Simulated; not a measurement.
input.yaml for NiI2

```yaml
crystal:
  lattice:
    - [1.9475002278, 1.1243897808, 6.54333]
    - [-1.9475002278, 1.1243897808, 6.54333]
    - [0.0, -2.2487795616, 6.54333]
  atoms:
    - { symbol: Ni, position: [0.0, 0.0, 0.0] }
    - { symbol: I, position: [0.25, 0.25, 0.25] }
    - { symbol: I, position: [0.75, 0.75, 0.75] }
basis:
  ecutwfc: 420
kpoints:
  mp_grid: { grid: [3, 3, 3] }
hamiltonian:
  xc: pbe
scf:
  occupations: { method: fermi_dirac, width: "100 K" }
output:
  forces: true
  stress: true
  eigenvalues: true
magnetization:
  spin_polarized: true
  initial_magnetization: 2.0
  spin_locking: { lock_magnetization: hard }
```

Command:

```bash
dft run input.yaml --threads 1 --pin off --max-ram 1331MiB --backend cpu --events-out ev --progress --plain --runs-dir out
```

From the log (HF is the Harris–Foulkes energy, dr2 the density residual in eV):

```text
Warning: output.stress: scf.convergence.dr2_threshold = 1e-7 eV (the SCF's general default) is looser than the 3e-10 eV advised for a printed stress (1e-10 eV for each atom of the cell: 3). What an SCF threshold leaves in a stress goes as its square root …
basis.fft_grid_basis auto: the FFT boxes are laid along the combinations [[1, 0, -1], [0, 1, -1], [0, 0, 1]] of the cell's own vectors, 3.895, 3.895 and 6.919 Å long. The dense box has 27×27×48 points. Along the cell's own vectors, as sized, it would have 48×48×48, 3.16 times as many. Of the 12 symmetry operations that the crystal satisfies within crystal.symmetry.tolerance (time reversal apart …
Pseudopotential: Ni, paw, valence charge 18, recommended cutoff 420 eV (normal)
Pseudopotential: I, paw, valence charge 17, recommended cutoff 420 eV (normal)
Crystal: 3 atoms, lattice volume = 85.970 Å³
Basis set: ecut = 420 eV, 1725 PW (Γ), FFT grids on a1−a3, a2−a3, a3, exchange–correlation on 54×54×96 points (8 copies of the dense FFT grid, shifted against one another)
Bands: 33, of which v1, the nominal top of the filled ones, is band 26 counted from 1 (25 counted from 0)
Symmetry: 12 space group operations
Space group: R-3m (ITA 166), of the structure as read, at distance tolerance 4.4e-5 Å
k-points: 6 of 27
Initial density: superposition of atomic densities
Starting moments: Σ|m| = 2 μB on 3 of 3 sites
SCF iter   1: HF=-20864.789350 eV  Δρ=8.06e-2 (↑8.06e-2 ↓5.99e-2) dr2=1.93e1  dr2_m=1.87e-1  M=2.000 μB ∫|m|=2.007 μB
spin=Collinear: Kerker preconditioning applied to the charge; magnetization (m = ρ↑ − ρ↓) channel mixes plain (no charge-response kernel on spin).
SCF iter   2: HF=-20865.966781 eV  Δρ=3.51e-2 (↑3.51e-2 ↓3.04e-2) dr2=3.85e0  dr2_m=5.60e-1  M=2.000 μB ∫|m|=2.019 μB
spin=Collinear: Resta preconditioning applied to the charge; magnetization (m = ρ↑ − ρ↓) channel mixes plain (no charge-response kernel on spin).
SCF iter   3: HF=-20865.714680 eV  Δρ=2.44e-2 (↑2.44e-2 ↓1.62e-2) dr2=1.88e0  dr2_m=1.88e-1  M=2.000 μB ∫|m|=2.031 μB
SCF iter   4: HF=-20865.425284 eV  Δρ=1.60e-2 (↑5.47e-3 ↓1.60e-2) dr2=2.37e-1  dr2_m=2.51e-2  M=2.000 μB ∫|m|=2.071 μB
   ...
SCF iter  10: HF=-20865.634496 eV  Δρ=1.91e-5 (↑1.51e-5 ↓1.91e-5) dr2=8.04e-7  dr2_m=1.41e-7  M=2.000 μB ∫|m|=2.076 μB
SCF iter  11: HF=-20865.634496 eV  Δρ=1.11e-5 (↑7.34e-6 ↓1.11e-5) dr2=2.32e-7  dr2_m=4.00e-9  M=2.000 μB ∫|m|=2.076 μB
SCF iter  12: F=-20865.634496 eV  HF=-20865.634496 eV  Δρ=3.94e-6 (↑1.05e-6 ↓3.94e-6) dr2=1.36e-8  dr2_m=3.61e-9  M=2.000 μB ∫|m|=2.076 μB
SCF 1 converged in 12 iterations: F = -20865.634496 eV  dr2 = 1.36e-8
SCF converged after 12 iterations
Stability checked in part: among states of this total moment the steps that led to this state did not find it unstable. No probe was made; neither looks for a lower state of another moment (fixed_total_moment; see scf.lower_state_search)
Magnetization: 2.0000 μB (27.0000 up, 25.0000 down)
Absolute magnetization: 2.0766 μB (∫|ρ↑−ρ↓|, with the PAW one-centre terms)
Per-site moments (μB) at R_I (Å): [(1.2711, 1.1470), (0.2448, 1.1470), (0.2448, 1.1470)]
Free energy (F): -20865.634496 eV
E sigma→0 (E₀):  -20865.634496 eV
Fermi energy:    8.628814 (↑ 9.972719, ↓ 8.409421) eV
--- Forces (eV/Å), atoms counted from 1 ---
  atom   1  Ni     0.00000000    -0.00000000    -0.00000000
  atom   2  I      0.00000000    -0.00000000     0.83294814
  atom   3  I      0.00000000     0.00000000    -0.83294814
--- Stress (GPa, compression-positive) ---
        1.706252       0.000000       0.000000
        0.000000       1.706252      -0.000000
        0.000000      -0.000000      -2.018574
  P = ⅓ Tr σ = 0.4646 GPa (4.646 kbar)
```

These settings were drawn at random to show what each does; none of the numbers is a converged property of the crystal.

Timing: of two timed runs behind this (PBE single point; inputs of 3 atoms), the shorter took 9.6 s of wall time and the longer 31 s, on one thread (processor not recorded). The program was a development build.
